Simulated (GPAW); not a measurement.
# GaP (P6_3mc) in GPAW: notebook

The runs below take GaP through band structure, equation of state, with revTPSS, PBE, r2SCAN, vdW-DF2.

Everything below comes from runs of GPAW 26.7.0. Logs are shortened: lines on timing, memory, paths and dates and some standing lists are left out, and cuts for length are marked. The log counts tension as positive stress, the text compression.

### Step 1. The structure

It takes space group P6_3mc (No. 186, hexagonal). Conventional cell: a = 3.842 Å, b = 3.842 Å, c = 6.333 Å, α = 90.00°, β = 90.00°, γ = 120.00°. Ga (site symmetry 3m) has 4 P at 2.36 to 2.37 Å as nearest neighbours. Around P (site symmetry 3m) lie 4 Ga at 2.36 to 2.37 Å.

Measurements of this composition are mostly on another form, of space group No. 216.

### Step 2. Band structure, revTPSS, spin-orbit coupling, no magnetisation

run.py reads:

```python
import numpy as np
from ase.dft.bandgap import bandgap
from ase.io import read, write
from ase.units import GPa
from gpaw import GPAW, PW
from gpaw.spinorbit import soc_eigenstates

atoms = read('POSCAR')

calc = GPAW(mode=PW(600),
            xc='MGGA_X_REVTPSS+MGGA_C_REVTPSS',
            kpts={'size': (6, 6, 3), 'gamma': True},
            occupations={'name': 'fermi-dirac', 'width': 0.05},
            nbands=18,
            convergence={'density': 1e-05, 'energy': 1e-05},
            eigensolver='davidson',
            maxiter=150,
            txt='gpaw.txt')
atoms.calc = calc
energy = atoms.get_potential_energy()
forces = atoms.get_forces()
stress = atoms.get_stress()
calc.write('gs.gpw')
write('result.traj', atoms)
print(f'Energy: {energy:.6f} eV')
print('Forces (eV/A):')
print(forces.round(4))
print('Stress (GPa):', (stress / GPa).round(3))
print('Fermi level:', round(calc.get_fermi_level(), 4), 'eV')
print(f'Gap: {bandgap(calc)[0]:.4f} eV, direct: {bandgap(calc, direct=True)[0]:.4f} eV')

path = atoms.cell.bandpath('GMKGALHA,LM,KH', npoints=100, eps=1e-4)
bs_calc = calc.fixed_density(kpts=path, symmetry='off', nbands=33,
                             convergence={'bands': 'CBM+6.0', 'eigenstates': 1e-6}, txt='bands.txt')
bs = bs_calc.band_structure()
bs.write('bs.json')
print(f'Gap on the path: {bandgap(bs_calc)[0]:.4f} eV')

soc = soc_eigenstates(bs_calc, theta=90, phi=45, ignore_xc_potential=True)
np.savetxt('soc_bands.dat', soc.eigenvalues(), fmt='%.4f')
mesh = soc_eigenstates('gs.gpw', theta=90, phi=45, ignore_xc_potential=True)
np.savetxt('soc_mesh.dat', mesh.eigenvalues(), fmt='%.4f')
print('Fermi level with spin-orbit coupling:', round(mesh.fermi_level, 4), 'eV')
```

POSCAR reads:

```
GaP
1.0
    3.8417188846      0.0000000000      0.0000000000
   -1.9208594423      3.3270261483      0.0000000000
    0.0000000000      0.0000000000      6.3329327300
Ga P
2 2
Direct
    0.3333333333      0.6666666667      0.0000544900
    0.6666666667      0.3333333333      0.5000544900
    0.3333333333      0.6666666667      0.3739455100
    0.6666666667      0.3333333333      0.8739455100
```

Potentials or basis: GPAW PAW data sets (gpaw-data 1.2.1), pw.

Command:

```
> OMP_NUM_THREADS=1 python run.py
```

gpaw.txt:

```text
__  _  _
 | _ |_)|_||  |
 |__||  | ||/\| - 26.7.0

Input parameters:
  mode=PW(ecut=600.0),
  convergence={'density': 1e-05, 'energy': 1e-05},
  eigensolver=Davidson(niter=2),
  kpts=MonkhorstPack(size=(6, 6, 3), gamma=True),
  maxiter=150,
  nbands=18,
  occupations=Occupations(name='fermi-dirac', width=0.05),
  xc=XC(name='MGGA_X_REVTPSS+MGGA_C_REVTPSS')

Diagonalizing LCAO Hamiltonian
Converting LCAO to pw mode

            P

            Ga
        P

        Ga

Atoms  # Å, Bohr magnetons
|   | symbol |         x |        y |        z |    initial magnetic moments |
|---|--------|-----------|----------|----------|-----------------------------|
| 0 |     Ga | -0.000000 | 2.218017 | 0.000345 | ( 0.0000,  0.0000,  0.0000) |
| 1 |     Ga |  1.920859 | 1.109009 | 3.166811 | ( 0.0000,  0.0000,  0.0000) |
| 2 |      P | -0.000000 | 2.218017 | 2.368172 | ( 0.0000,  0.0000,  0.0000) |
| 3 |      P |  1.920859 | 1.109009 | 5.534638 | ( 0.0000,  0.0000,  0.0000) |

Unit cell  # Å
| periodic |         x |        y |        z |  lengths |     angles |
|----------|-----------|----------|----------|----------|------------|
|      yes |  3.841719 | 0.000000 | 0.000000 | 3.841719 |  90.000000 |
|      yes | -1.920859 | 3.327026 | 0.000000 | 3.841719 |  90.000000 |
|      yes |  0.000000 | 0.000000 | 6.332933 | 6.332933 | 120.000000 |

Number of symmetries: 6
Symmetry operations  # r_c * U_cc + t_c -> r_c
|   | kind |            matrix            |
|---|------|------------------------------|
| 0 |  σ   |  1, 1, 0,  0,-1, 0,  0, 0, 1 |
| 1 |  E   |  1, 0, 0,  0, 1, 0,  0, 0, 1 |
| 2 |  C3  |  0, 1, 0, -1,-1, 0,  0, 0, 1 |
| 3 |  σ   |  0,-1, 0, -1, 0, 0,  0, 0, 1 |
| 4 |  σ   | -1, 0, 0,  1, 1, 0,  0, 0, 1 |
| 5 |  C3  | -1,-1, 0,  1, 0, 0,  0, 0, 1 |

BZ-sampling:
  Number of BZ points: 108
  Number of IBZ points: 17

  Monkhorst-Pack size: [6, 6, 3]
  Monkhorst-Pack shift: [0.08333333333333333, 0.08333333333333333, 0.0]

K-points  # in reciprocal-cell coordinates
|     |                                coordinates |     weight |
|-----|--------------------------------------------|------------|
|   0 | (  0.00000000,   0.00000000,   0.00000000) | 0.00925926 |
|   1 | (  0.00000000,   0.00000000,   0.33333333) | 0.01851852 |
|   2 | (  0.16666667,   0.00000000,  -0.33333333) | 0.05555556 |
|   3 | (  0.16666667,   0.00000000,   0.00000000) | 0.05555556 |
|   4 | (  0.16666667,   0.00000000,   0.33333333) | 0.05555556 |
|   5 | (  0.33333333,  -0.16666667,   0.00000000) | 0.05555556 |
|   6 | (  0.33333333,  -0.16666667,   0.33333333) | 0.11111111 |
|   7 | (  0.33333333,   0.00000000,  -0.33333333) | 0.05555556 |
|   8 | (  0.33333333,   0.00000000,   0.00000000) | 0.05555556 |
|   9 | (  0.33333333,   0.00000000,   0.33333333) | 0.05555556 |
| ... |                                            |            |
|  16 | (  0.50000000,   0.50000000,   0.33333333) | 0.05555556 |

Plane wave coefficients: 2743
Cutoff: 600.0 eV

Spin-components: 1 (collinear spins)
Bands:           18
Projectors:      20
Spin-degeneracy: 2
Datatype:        complex128

Parallelization:
  kpt:    1
  domain: 1
  band:   1

Density:
  Valence electrons: 16.0
  Components: 1
  Grid points: [24 24 36]
  Charge: 0.0  # |e|

Potential:
  Grid points: [24 24 36]

species:
  Ga:
    name:    Gallium
    Z:       31.0
    valence: 3
    core:    28
    charge:  0.0  # [|e|]
    compensation charges:
      type: gauss
      rc: 0.37  # [Å]
      lmax: 2
    cutoffs:
      filter: 2.06  # [Å]
      core: 4.17  # [Å]
    projectors
    | kind |    occ | energy [eV] | rcut [Å] |
    |------|--------|-------------|----------|
    |   4s |  2.000 |      -8.945 |    1.164 |
    |   4p |  1.000 |      -2.580 |    1.164 |
    |    s |        |      18.266 |    1.164 |
    |    p |        |      24.631 |    1.164 |
    |    d |        |       0.000 |    1.164 |

    Using partial waves for Ga as LCAO basis

  P:
    name:    Phosphorus
    Z:       15.0
    valence: 5
    core:    10
    charge:  0.0  # [|e|]
    compensation charges:
      type: gauss
      rc: 0.30  # [Å]
      lmax: 2
    cutoffs:
      filter: 1.69  # [Å]
      core: 1.81  # [Å]
    projectors
    | kind |    occ | energy [eV] | rcut [Å] |
    |------|--------|-------------|----------|
    |   3s |  2.000 |     -13.968 |    0.953 |
    |   3p |  3.000 |      -5.506 |    0.953 |
    |    s |        |      13.244 |    0.953 |
    |    p |        |      21.705 |    0.953 |
    |    d |        |       0.000 |    0.953 |

    Using partial waves for P as LCAO basis

Reference energy: -124375.170375  # eV

eigensolver:
  Davidson
  Converge bands: occupied
  niter=2

density mixing:
  MSR1-Mixer
  Pratt-step length: 0.05
  Maximum mixing coefficient: 0.75
  Old densities: 10
  SVD Regularization: 0.005
  Good broyden scale: 1.0
  Trust region scale: 1.0
  Backstep threshold: 4.0
  History deletion threshold: 6.0
  Fourier metric: weight=20.0, sigma=0.015

occupation numbers:
  Fermi-Dirac:
    width: 0.0500  # eV

poisson solver:
  ecut: 4800.0  # eV

xc functional:
  name: MGGA_X_REVTPSS+MGGA_C_REVTPSS with 2 nearest neighbor stencil

convergence criteria:
- Maximum integral of absolute [dens]ity change: 1e-05 electrons / valence electron
- Maximum [total energy] change in last 3 cyles: 1e-05 eV / valence electron
- Maximum integral of absolute [eigenst]ate change: 4e-08 eV^2 / valence electron
maximum number of iterations: 150

SCF iterations
|iter     | |      energy | eigst |  dens |
|---------|-|-------------|-------|-------|
|iter:   1| |  106.671391 | +2.39 |       |
|iter:   2| |   -6.858932 | +0.42 | -0.77 |
|iter:   3| |   -7.240871 | -1.51 | -0.81 |
|iter:   4| |   -7.105203 | -2.65 | -0.84 |
|iter:   5| |   -7.374341 | -1.10 | -0.89 |
|iter:   6| |   -8.070659 | -1.70 | -1.01 |
|iter:   7| |   -8.181490 | -2.66 | -0.77 |
|iter:   8| |   -7.389978 | -2.12 | -0.73 |
|iter:   9| |   -7.201124 | -2.50 | -0.90 |
|iter:  10| |   -7.143805 | -3.03 | -1.02 |
|iter:  11| |   -7.053963 | -2.82 | -1.08 |
|iter:  12| |   -6.939251 | -2.12 | -1.21 |
|iter:  13| |   -6.950335 | -2.93 | -1.91 |
|iter:  14| |   -6.951199 | -4.03 | -2.79 |
|iter:  15| |   -6.951224 | -5.07 | -3.47 |
|iter:  16| |   -6.951226c| -6.02 | -3.91 |
|iter:  17| |   -6.951227c| -6.97 | -4.47 |
|iter:  18| |   -6.951227c| -7.93c| -5.18c|

Converged in 18 steps
Energy contributions relative to reference atoms: (reference = -124375.170375)

Energy contributions:
  Kinetic:          37.068039
  Coulomb:         -31.821851
  Zero:             -0.009963
  External:          0.000000
  Xc:              -12.187452
  Entropy:          -0.000000
  Spinorbit:         0.000000
  ----------------------------
  Free energy:      -6.951227
  Extrapolated:     -6.951227

dipole moment: (-0.000027, -0.000046, -12.632485)  # |e|*Ang

Fermi level: 5.740
Eigenvalues  # (at kpt = [0.000, 0.000, 0.000])
| band index |      eig [eV] | occ [0-2] |
|------------|---------------|-----------|
|          0 |        -7.801 |     2.000 |
|          1 |        -5.858 |     2.000 |
|          2 |        -1.813 |     2.000 |
|          3 |         3.753 |     2.000 |
|          4 |         3.753 |     2.000 |
|          5 |         4.825 |     2.000 |
[... 8 lines left out ...]
|         14 |        10.697 |     0.000 |
|         15 |        13.016 |     0.000 |
|        ... |               |           |
|         17 |        14.139 |     0.000 |

Gap: 1.484 eV
Transition (v -> c):
  (s=0, k=0, n=7, [0.00, 0.00, 0.00]) -> (s=0, k=0, n=8, [0.00, 0.00, 0.00])
No difference between direct/indirect transitions

Forces  # eV/Ang
|        x |        y |        z |
|----------|----------|----------|
|  0.00000 |  0.00000 |  0.01412 |  # Ga   0
| -0.00000 |  0.00000 |  0.01426 |  # Ga   1
|  0.00000 |  0.00000 | -0.01402 |  # P    2
| -0.00000 | -0.00000 | -0.01434 |  # P    3

Stress tensor  # eV/Ang^3
|         x |         y |         z |
|-----------|-----------|-----------|
| -0.018140 | -0.000000 | -0.000000 |
| -0.000000 | -0.018140 |  0.000000 |
| -0.000000 |  0.000000 | -0.016876 |

# Writing to gs.gpw (mode='')
```

bands.txt:

```text
Diagonalizing LCAO Hamiltonian
Converting LCAO to pw mode
convergence criteria:
- Maximum integral of absolute [eigenst]ate change: 1e-06 eV^2 / valence electron
maximum number of iterations: 150

SCF iterations
|iter     | |      energy | eigst |  dens |
|---------|-|-------------|-------|-------|
[... 107 lines left out ...]
         [0.33333333, 0.33333333, 0.        ],
         [0.33333333, 0.33333333, 0.0625    ],
         [0.33333333, 0.33333333, 0.125     ],
         [0.33333333, 0.33333333, 0.1875    ],
         [0.33333333, 0.33333333, 0.25      ],
         [0.33333333, 0.33333333, 0.3125    ],
         [0.33333333, 0.33333333, 0.375     ],
         [0.33333333, 0.33333333, 0.4375    ],
         [0.33333333, 0.33333333, 0.5       ]])),
  maxiter=150,
  nbands=33,
  occupations=Occupations(name='fermi-dirac', width=0.05),
  symmetry=Symmetry(point_group=False, time_reversal=False),
  xc=XC(name='MGGA_X_REVTPSS+MGGA_C_REVTPSS')
```

It took 4.1 min on 1 thread of Arm Neoverse V2, shared host; peak memory 0.49 GiB.

What came out:

- Free energy: -6.9512 eV
- Pressure: 2.8 GPa
- Largest force: 0.014 eV/Å
- Band gap on the k mesh: 1.46 eV, direct
- Band gap along the path: 1.46 eV, direct

Forces in eV/Å, atoms in the order of the input:
```
Ga   0.000  0.000  0.014
Ga   0.000  0.000  0.014
P    0.000  0.000 -0.014
P    0.000  0.000 -0.014
```

Levels at the corners of the path, in eV from the valence-band top:
```tsv
point	band 13	band 14	band 15	band 16	band 17	band 18	band 19	band 20
Γ	-0.05	-0.05	0.00	0.00	1.46	1.46	2.03	2.03
M	-2.57	-2.57	-1.25	-1.25	1.50	1.50	2.99	2.99
K	-3.22	-3.22	-2.97	-2.97	2.12	2.12	5.13	5.18
Γ	-0.05	-0.05	0.00	0.00	1.46	1.46	2.03	2.03
A	-0.71	-0.71	-0.71	-0.71	2.26	2.26	2.26	2.26
L	-2.16	-2.16	-2.16	-2.16	1.71	1.71	1.71	1.71
H	-1.80	-1.80	-1.78	-1.78	2.54	2.54	2.55	2.55
A	-0.71	-0.71	-0.71	-0.71	2.26	2.26	2.26	2.26
L	-2.16	-2.16	-2.16	-2.16	1.71	1.71	1.71	1.71
M	-2.57	-2.57	-1.25	-1.25	1.50	1.50	2.99	2.99
K	-3.22	-3.22	-2.97	-2.97	2.12	2.12	5.13	5.18
H	-1.80	-1.80	-1.78	-1.78	2.54	2.54	2.55	2.55
```

Caveat: spin-orbit coupling was added after a scalar SCF, so levels and gaps hold it while energy, forces, pressure and moments don't; this program's spin-orbit splittings come out too wide for heavy elements; the PAW data sets were made with another functional, which shifts forces and pressure a little.

### Step 3. Band structure, PBE

run.py reads:

```python
from ase.dft.bandgap import bandgap
from ase.io import read, write
from gpaw import GPAW

atoms = read('GaP.xyz')

calc = GPAW(mode='lcao',
            h=0.16,
            basis='szp(dzp)',
            xc='PBE',
            kpts={'size': (6, 6, 3), 'gamma': True},
            occupations={'name': 'fermi-dirac', 'width': 0.05},
            convergence={'density': 1e-05, 'energy': 1e-05},
            maxiter=150,
            txt='gpaw.txt')
atoms.calc = calc
energy = atoms.get_potential_energy()
forces = atoms.get_forces()
calc.write('gs.gpw')
write('result.traj', atoms)
print(f'Energy: {energy:.6f} eV')
print('Forces (eV/A):')
print(forces.round(4))
print('Fermi level:', round(calc.get_fermi_level(), 4), 'eV')
print(f'Gap: {bandgap(calc)[0]:.4f} eV, direct: {bandgap(calc, direct=True)[0]:.4f} eV')

path = atoms.cell.bandpath('GMKGALHA,LM,KH', npoints=60, eps=1e-4)
bs_calc = calc.fixed_density(kpts=path, symmetry='off', txt='bands.txt')
bs = bs_calc.band_structure()
bs.write('bs.json')
print(f'Gap on the path: {bandgap(bs_calc)[0]:.4f} eV')
```

GaP.xyz reads:

```xyz
4
Lattice="3.8417188846 0.0000000000 0.0000000000 -1.9208594423 3.3270261483 0.0000000000 0.0000000000 0.0000000000 6.3329327300" Properties=species:S:1:pos:R:3 pbc="T T T"
Ga    -0.0000000002      2.2180174323      0.0003450815
Ga     1.9208594425      1.1090087160      3.1668114465
P     -0.0000000002      2.2180174323      2.3681717595
P      1.9208594425      1.1090087160      5.5346381245
```

Potentials or basis: GPAW PAW data sets (gpaw-data 1.2.1), lcao:szp(dzp).

Command:

```
> OMP_NUM_THREADS=1 python run.py
```

Wall time 87 s (1 thread of Arm Neoverse V2, shared host); peak memory 0.24 GiB.

The run converged, but some of its settings lie outside the range that counts as converged, so its numbers aren't taken as properties of the crystal.

Results:

| Quantity | Value |
| --- | --- |
| Free energy | -16.9018 eV |
| Largest force | 0.033 eV/Å |
| Band gap on the k mesh | 1.52 eV, direct |
| Band gap along the path | 1.52 eV, direct |

Caveat: the real-space grid adds noise to forces; the basis of atomic orbitals isn't converged, which shifts pressures, moduli and gaps.

(Continued in part 2 of 2.)
